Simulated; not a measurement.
# Density of states of Mn3Rh

```cif
data_structure
_symmetry_space_group_name_H-M 'Pm-3m'
_symmetry_Int_Tables_number 221
_cell_length_a 3.8133
_cell_length_b 3.8133
_cell_length_c 3.8133
_cell_angle_alpha 90.000
_cell_angle_beta 90.000
_cell_angle_gamma 90.000
_cell_volume 55.45
loop_
_atom_site_label
_atom_site_type_symbol
_atom_site_symmetry_multiplicity
_atom_site_Wyckoff_symbol
_atom_site_fract_x
_atom_site_fract_y
_atom_site_fract_z
_atom_site_occupancy
Mn1 Mn 3 c 0.00000 0.50000 0.50000 1
Rh1 Rh 1 a 0.00000 0.00000 0.00000 1
```

The runs use the primitive cell with vectors (3.813, 0.000, 0.000), (0.000, 3.813, 0.000), (0.000, 0.000, 3.813) Å, to which the k mesh refers.

The geometry is COD entry 1523211, unchecked; take it as a test cell.

Runs of this kind can end on a higher state of the open shell or of the magnetic order, so this needn't be the ground state of the method.

These are results of DFT, PBE, all-electron LAPW, scalar-relativistic, not measurements.

Settings: a Γ-centred 9×9×9 k mesh, Fermi–Dirac smearing of 0.05 eV, basis error target 1 meV/atom, spin-polarised from start moments Mn1 4, Mn2 4, Mn3 4 μB, ending with a cell moment of 8.62 μB.

States per eV and cell, averaged over 0.6 eV, from -7.6 to 6.6 eV, with energies (bin centres) from the Fermi level; empty bins are left out. The partial columns, the largest 3 alone, are projections on Löwdin-orthogonalised atomic shells (those that the program's projection atoms carry: the occupied ones and, for some elements, an empty d or f shell; other empty shells have no column), summed over atoms of an element and both spins. Weights on diffuse s and p shells depend on that basis and aren't pure angular character.

| E (eV) | spin-up | spin-down | Mn 3d | Rh 4d | Mn 4s |
| --- | --- | --- | --- | --- | --- |
| -7.4 | 0.09 | 0.02 | 0.00 | 0.00 | 0.07 |
| -6.8 | 0.17 | 0.11 | 0.00 | 0.00 | 0.19 |
| -6.2 | 0.26 | 0.19 | 0.01 | 0.01 | 0.29 |
| -5.6 | 0.42 | 0.27 | 0.04 | 0.04 | 0.43 |
| -5.0 | 1.15 | 0.43 | 0.35 | 0.36 | 0.66 |
| -4.4 | 2.45 | 0.79 | 1.05 | 1.18 | 0.80 |
| -3.8 | 3.55 | 2.24 | 2.49 | 2.39 | 0.56 |
| -3.2 | 2.67 | 3.01 | 2.22 | 3.03 | 0.18 |
| -2.6 | 3.65 | 2.53 | 3.23 | 2.43 | 0.23 |
| -2.0 | 5.51 | 1.77 | 5.09 | 1.53 | 0.31 |
| -1.4 | 4.79 | 0.71 | 4.16 | 0.93 | 0.21 |
| -0.8 | 3.81 | 3.12 | 5.17 | 1.10 | 0.31 |
| -0.2 | 4.30 | 3.11 | 5.83 | 1.04 | 0.21 |
| 0.4 | 2.50 | 3.61 | 4.71 | 0.94 | 0.21 |
| 1.0 | 0.81 | 2.53 | 2.55 | 0.33 | 0.24 |
| 1.6 | 0.53 | 3.69 | 3.53 | 0.26 | 0.22 |
| 2.2 | 0.48 | 4.90 | 4.42 | 0.49 | 0.17 |
| 2.8 | 0.63 | 2.86 | 2.64 | 0.17 | 0.24 |
| 3.4 | 0.60 | 0.92 | 0.61 | 0.11 | 0.27 |
| 4.0 | 0.51 | 0.64 | 0.38 | 0.04 | 0.23 |
| 4.6 | 0.41 | 0.77 | 0.33 | 0.04 | 0.25 |
| 5.2 | 0.37 | 0.61 | 0.19 | 0.03 | 0.18 |
| 5.8 | 0.23 | 0.47 | 0.11 | 0.01 | 0.12 |
| 6.4 | 0.34 | 0.40 | 0.09 | 0.02 | 0.21 |

Which of the resolved shells contributes most within 0.3 eV of the Fermi level?

Mn 3d, with 77 % of all states there; Rh 4d follows with 16 %.

Where is the centre of the filled Mn 3d states between -14 eV and the top of the filled states?

-1.78 eV from the Fermi level.

Cost: the run behind this (4 atoms in its input) took 1.9 min (wall time) on one thread (processor not recorded). The program was a development build.
